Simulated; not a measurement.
Input and output of a field-response calculation (clamped ions) on BaO (P6_3/mmc) from a database structure (a PAW code, r2SCAN). Cell and atoms come from a relaxation with r2SCAN.

Input file:
```yaml
crystal:
  lattice:
    - [3.7867567961, 0.0, 0.0]
    - [-1.893378398, 3.2794275834, 0.0]
    - [0.0, 0.0, 6.6167311945]
  atoms:
    - { symbol: Ba, position: [0.3333333333, 0.6666666667, 0.25] }
    - { symbol: Ba, position: [0.6666666667, 0.3333333333, 0.75] }
    - { symbol: O, position: [0.0, 0.0, 0.5] }
    - { symbol: O, position: [0.0, 0.0, 0.0] }
kpoints:
  mp_grid: { grid: [6, 6, 4] }
hamiltonian:
  xc: r2scan
scf:
  occupations: { method: fixed }
dielectric: {}
```

Command: `dft run input.yaml --threads 2 --pin off --max-ram 2211MiB --backend cpu --events-out ev --progress --plain --runs-dir out`.

Question: It ran on 2 threads of Arm Neoverse V2, on a shared host. About how long did it take, and how much host memory at the peak?

Answer: About 71 s, with a peak of 1.2 GiB.

The output, standing remarks left out:
```
Functional definition: r2SCAN
Crystal: 4 atoms, lattice volume = 82.169 Å³
Basis set: ecut = 500 eV, 2029 PW (Γ)
Bands: 20, of which v1, the nominal top of the filled ones, is band 16 counted from 1 (15 counted from 0)
Symmetry: 24 space group operations
k-points: 47 of 144 (irreducible under 2 space group operations, time reversal used)
SCF iter   1: HF=-13071.691000 eV  Δρ=1.14e-2  dr2=1.56e-1
SCF iter   2: HF=-13071.866442 eV  Δρ=6.05e-3  dr2=1.26e-2
SCF iter   3: HF=-13071.864608 eV  Δρ=2.32e-3  dr2=3.96e-3
SCF iter   4: HF=-13071.863700 eV  Δρ=6.98e-4  dr2=1.97e-4
SCF iter   5: HF=-13071.863701 eV  Δρ=9.61e-5  dr2=9.05e-6
SCF iter   6: HF=-13071.863705 eV  Δρ=9.10e-6  dr2=8.54e-8
SCF iter   7: HF=-13071.863704 eV  Δρ=2.09e-6  dr2=3.79e-9
SCF iter   8: HF=-13071.863704 eV  Δρ=3.16e-7  dr2=7.93e-11
SCF 1 converged in 8 iterations: F = -13071.863704 eV  dr2 = 7.93e-11
SCF 1 converged in 4 iterations: F = -13071.852809 eV  dr2 = 5.35e-9
Free energy (F): -13071.863704 eV
Fermi energy:    8.765848 eV
--- Dielectric response (ions clamped): 3 representative field directions + reference, inside a basis on a mesh of 144 k-points ---
  ε∞ (high-frequency dielectric tensor):
        4.115795     0.000000     0.000000
        0.000000     4.115795     0.000000
        0.000000     0.000000     4.302906
  Born effective charges Z* (e; rows j = field, columns β = displacement):
    site 0:
         2.46458    0.00000    0.00000
         0.00000    2.46458    0.00000
         0.00000    0.00000    2.88215
    site 1:
         2.46458    0.00000    0.00000
         0.00000    2.46458    0.00000
         0.00000    0.00000    2.88215
    site 2:
        -2.46458    0.00000    0.00000
         0.00000   -2.46458    0.00000
         0.00000    0.00000   -2.88215
    site 3:
        -2.46458    0.00000    0.00000
         0.00000   -2.46458    0.00000
         0.00000    0.00000   -2.88215
  ε∞ is read to err by 1.3e-2, Z* by 1.2e-2 e
```

ε∞: 4.12 along x and y, 4.30 along z. Born charges, averaged over directions: Ba +2.60, O -2.60 e.

Calculated for a static, non-magnetic cell.
